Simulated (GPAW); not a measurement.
GaN:

```
Ga N
1.0
     0.00000    2.25350    2.25350
     2.25350    0.00000    2.25350
     2.25350    2.25350    0.00000
Ga N
1 1
Cartesian
  0.0000 0.0000 0.0000
  1.1268 1.1268 1.1268
```

The cell is a database's computed one.

- Program: GPAW 26.7.0
- Task: relaxation of cell and atoms
- Functional: PBEsol
- Dispersion: D3(BJ)
- Potentials or basis: PAW data sets generated in the run's folder for this functional
- Cutoff: 800 eV
- Basis: pw
- k mesh: 10 × 10 × 10
- Occupations: fermi-dirac, width 0.05 eV
- Spin: no spin polarisation

At the start: pressure 3.6 GPa; volume 11.44 Å³/atom.

Where does the relaxation end?

Over 3 steps the energy falls by 2.8 meV/atom and the volume is 11.63 Å³/atom (+1.6 %); space group F-43m (No. 216, to 0.05 Å).

The path:
| step | energy change (eV) | largest force (eV/Å) | pressure (GPa) | volume (Å³) |
| --- | --- | --- | --- | --- |
| 1 | 0.0000 | 0.0000 | 3.57 | 22.89 |
| 2 | -0.0029 | 0.0000 | 2.36 | 23.01 |
| 3 | -0.0057 | 0.0000 | 0.04 | 23.26 |

Final structure:
```yaml
crystal:
  lattice:
    - [0.00000, 2.26574, 2.26574]
    - [2.26574, 0.00000, 2.26574]
    - [2.26574, 2.26574, 0.00000]
  atoms:
    - { symbol: Ga, position: [0.00000, 0.00000, 0.00000] }
    - { symbol: N, position: [0.25000, 0.25000, 0.25000] }
```

Caveat: the data sets keep Ga 3d, Li 1s and Be 1s frozen, and some such compounds lay over 1.5 % in volume off other programs; the real-space grid changes only in steps as the cell moves.

The PBEsol+D3(BJ) cell relaxation behind this (2 atoms in its input) took 40 s on one thread of Arm Neoverse V1. The host was shared, so the time is rough.
